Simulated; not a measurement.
# CsH (Fm-3m): single point with PBEsol

Aim: the single point of CsH with PBEsol.

Everything below comes from runs of the program. Logs are shortened: lines on timing, memory, paths and dates and some standing lists are left out, and cuts for length are marked.

### Step 1. The crystal as given

Symmetry: Fm-3m, No. 225, cubic system. The conventional cell has a = 6.376 Å, b = 6.376 Å, c = 6.376 Å, α = 90.00°, β = 90.00°, γ = 90.00°. Cs (site symmetry m-3m) has 6 H at 3.19 Å as nearest neighbours. Around H (site symmetry m-3m) lie 6 Cs at 3.19 Å.

### Step 2. Single point, PBEsol

Contents of input.yaml:

```yaml
crystal:
  lattice:
    - [0.0, 3.188, 3.188]
    - [3.188, 0.0, 3.188]
    - [3.188, 3.188, 0.0]
  atoms:
    - { symbol: Cs, position: [0.0, 0.0, 0.0] }
    - { symbol: H, position: [0.5, 0.5, 0.5] }
kpoints:
  mp_grid: { grid: [6, 6, 6] }
scf:
  occupations: { method: fermi_dirac, width: 0.05 }
hamiltonian:
  xc: pbesol
  pseudopotentials: { kind: all_electron, datasets: crystal }
output:
  forces: true
  stress: true
  eigenvalues: true
```

Potentials or basis: all-electron PAW datasets made for the crystal.

Started as:

```bash
$ dft run input.yaml --threads 2 --pin off --max-ram 8192MiB --backend cpu --events-out ev --progress --plain --runs-dir out
```

Log:

```text
Warning: RAYON_NUM_THREADS=2 ignored (pool sized by the plan → 2); use --threads N
hamiltonian.pseudopotentials.datasets: crystal makes datasets for this crystal and solves the spheres of its atoms anew in each pass: cutoff 180.0 eV, the density's 720.0 eV; for an error of 0.50 meV an atom under PBE, 1.0 meV for the cell; an energy difference from a run of another recipe may be off by several times the error for the cell, under r2SCAN by more, where some 0.1 meV an atom stays at smaller errors; H in spheres of 1.376 Å, 1 of its electrons in bands; Cs in spheres of 1.376 Å, 9 of its electrons in bands
Engine: dft, aarch64-unknown-linux-gnu
Pseudopotentials: kind: all_electron
Pseudopotential: Cs, paw, valence charge 9, recommended cutoff 180 eV (normal), crystal/all_electron/pbesol/scalar/gaussian/Cs, Koelling and Harmon's equation, gaussian nucleus
Pseudopotential: H, paw, valence charge 1, recommended cutoff 180 eV (normal), crystal/all_electron/pbesol/scalar/gaussian/H, Koelling and Harmon's equation, gaussian nucleus
Functional definition: PBEsol
  exchange = pbesol_x
  correlation = pbesol_c
Crystal: 2 atoms, lattice volume = 64.801 Å³
Basis set: ecut = 180 eV, 339 PW (Γ), exchange–correlation on 40×40×40 points (8 copies of the dense FFT grid, shifted against one another)
Bands: 9, of which v1, the nominal top of the filled ones, is band 5 counted from 1 (4 counted from 0)
Symmetry: 48 space group operations
Space group: Fm-3m (ITA 225), of the structure as read, at distance tolerance 4.0e-5 Å
k-points: 16 of 216
Non-local potential: Cs, projectors of the file, l = 0: 3, l = 1: 2, l = 2: 2, l = 3: 2
Non-local potential: H, projectors of the file, l = 0: 2, l = 1: 1
PAW form: soft (Blöchl's): semilocal exchange-correlation on the pseudo side does not see the compensation charge
PAW one-centre angular grid: Cs, 194 points (default); XC on its mesh's 1853 points in the sphere
PAW one-centre angular grid: H, 110 points (default); XC on its mesh's 2265 points in the sphere
Initial density: superposition of atomic densities (neutral atoms: chi_scale 0, normalization atom)
Initial wavefunctions: pseudopotential atomic-orbital guess
Functional: x = pbesol(κ = 0.804, μ = 0.12345679012345678), c = pbesol(β = 0.046)
iter 1 solved again at ethr=2.02e-2 eV; its pass at ethr=1.00e-1 eV (dr2=2.02e0 eV) is discarded
SCF iter   1: F=—  HF=-211817.387674 eV  |F-HF|=—  |Δ(HF+E_count)|=         —  Δρ=3.97e-2  dr2=2.03e0  ethr=2.02e-2  ⟨swp⟩=2.6  Hψ=982  notcnv=0
preconditioner: auto → none  [insulator: Δε(μ)=3.767 eV  Ē_g=11.188 eV  σ=0.050 eV  W_gap=1.00  n_scr=14 (ndim 8)  ℏωp=13.0 eV  f_vac=0.000  D(μ)=0.00/eV (n_scr^D=0)  ε∞_Penn≈2.4]
iter 2 solved again at ethr=5.15e-4 eV; its pass at ethr=2.02e-2 eV (dr2=5.15e-2 eV) is discarded
SCF iter   2: F=—  HF=-211816.592879 eV  |F-HF|=—  |Δ(HF+E_count)|=   7.95e-1  Δρ=6.01e-3  dr2=5.16e-2  ethr=5.15e-4  ⟨swp⟩=4.8  Hψ=888  notcnv=0  defer=15
SCF iter   3: F=—  HF=-211816.602342 eV  |F-HF|=—  |Δ(HF+E_count)|=   9.46e-3  Δρ=2.81e-3  dr2=5.44e-3  ethr=5.15e-4  ⟨swp⟩=3.6  Hψ=349  notcnv=0  defer=5
SCF iter   4: F=—  HF=-211816.607736 eV  |F-HF|=—  |Δ(HF+E_count)|=   5.39e-3  Δρ=2.66e-4  dr2=9.50e-5  ethr=5.44e-5  ⟨swp⟩=4.2  Hψ=382  notcnv=0  defer=6
SCF iter   5: F=—  HF=-211816.608449 eV  |F-HF|=—  |Δ(HF+E_count)|=   7.13e-4  Δρ=1.87e-4  dr2=8.27e-6  ethr=9.50e-7  ⟨swp⟩=4.2  Hψ=516  notcnv=0  defer=3
SCF iter   6: F=—  HF=-211816.608453 eV  |F-HF|=—  |Δ(HF+E_count)|=   4.61e-6  Δρ=4.32e-5  dr2=3.67e-7  ethr=8.27e-8  ⟨swp⟩=3.3  Hψ=251  notcnv=0  defer=2
SCF iter   7: F=—  HF=-211816.608455 eV  |F-HF|=—  |Δ(HF+E_count)|=   1.06e-6  Δρ=3.33e-6  dr2=1.05e-8  ethr=3.67e-9  ⟨swp⟩=3.9  Hψ=311  notcnv=0  defer=1
SCF iter   8: F=-211816.608459 eV  HF=-211816.608458 eV  |F-HF|=1.24e-8  |Δ(HF+E_count)|=   3.93e-6  Δρ=8.51e-6  dr2=9.45e-9  ethr=1.05e-10  ⟨swp⟩=4.8  Hψ=421  notcnv=0  defer=1
SCF 1 converged in 8 iterations: F = -211816.608458 eV  dr2 = 9.45e-9
  Residual-converged pass: ⟨swp⟩=4.0  Hψ=330  notcnv=0  max |occ|·‖R‖ = 5.0e-6 eV (tolerance 5.3e-6 eV)  dr2=9.42e-9  dr2_onsite=3.15e-9  max |Δocc| = 2.5e-14
SCF converged after 8 iterations
Free energy (F): -211816.608458 eV
Harris-Foulkes:  -211816.608458 eV  (|F-HF|=1.24e-8)
Internal energy: -211816.608458 eV  (E = F + TS)
E sigma→0 (E₀):  -211816.608458 eV
Past the cutoff: the bands carry plane waves up to 1.75 times it, of which those up to 1.5 times it add -0.000249 eV an atom, each by itself; the spheres take 0.000048 eV an atom off the energy for waves past 1.75 times it
By the cutoff:   a pressure is off by up to 0.004 GPa (1.2 times the spheres' own share and the shells' term, over an atom's volume, and 0.004 GPa: a bound that held against runs at twice the plane waves)
Past the cutoffs: a stress includes 0.0003 GPa for waves and charges beyond them, in addition to the slope of what the spheres take
In the spheres:  the bands' charges fall short by 5.0e-7 e at most (sound up to 1e-3)
Fermi energy:    6.236303 eV
--- Per-component energies (eV) ---
  E_band       = -41.815825
  E_kinetic    = 173.679268
  E_local      = -233.248600  (includes V_loc(G=0)·N_el)
  E_nonlocal   = -17.654158
  E_hartree    = 89.224203
  E_xc         = -128.459227
  E_vxc        = -158.937729  (∫ρ·V_xc dr)
  E_paw        = -212131.528982  (= ΣΔE_a)
  E_vpaw       = -862.166729  (= ΣTr[D̂ρ^β])
  E_ewald      = -446.684729
  E_smearing   = -0.000000  (= −TS)
  E_closure    = 878.063766  (closes the sum)
  Σ components = -211816.608458   (vs F -211816.608458, Δ=0.00e0)
  The terms above E_closure are by the made datasets' own strengths, without shells solved beside the bands.
--- Forces (eV/Å), atoms counted from 1 ---
  atom   1  Cs    -0.00000000    -0.00000000    -0.00000000
  atom   2  H      0.00000000    -0.00000000     0.00000000
  max |Σ_I F_I| component: 6.57e-32 eV/Å
--- Stress (GPa, compression-positive) ---
       -0.522784       0.000000       0.000000
        0.000000      -0.522784       0.000000
        0.000000      -0.000000      -0.522784
  P = ⅓ Tr σ = -0.5228 GPa (-5.228 kbar)
--- Band table (eV; the first three rows and the last of 16) ---
  k-point 0: bands = ["-16.2818", "-2.7195", "-2.7195", "-2.7195", "3.3859", "10.3015", "10.3015"]
  k-point 1: bands = ["-16.2626", "-2.9585", "-2.7435", "-2.7435", "3.7995", "9.4217", "10.4388"]
  k-point 2: bands = ["-16.2235", "-3.3789", "-2.7905", "-2.7905", "4.6493", "8.0054", "10.0847"]
  k-point 15: bands = ["-16.1786", "-3.3371", "-3.1137", "-3.0280", "4.3063", "8.7083", "9.8663"]
```

Run time: 1.9 s. Hardware: 2 threads of Arm Neoverse V1, shared host; peak memory 0.33 GiB.

What came out:

```yaml
Free_energy: -211816.6085 eV
Pressure: -0.5 GPa
Band_gap_on_the_k_mesh: 2.15 eV, direct
```

Caveat: spin-orbit coupling is left out, which moves the levels of the heavy elements. A k mesh can miss the band edges.
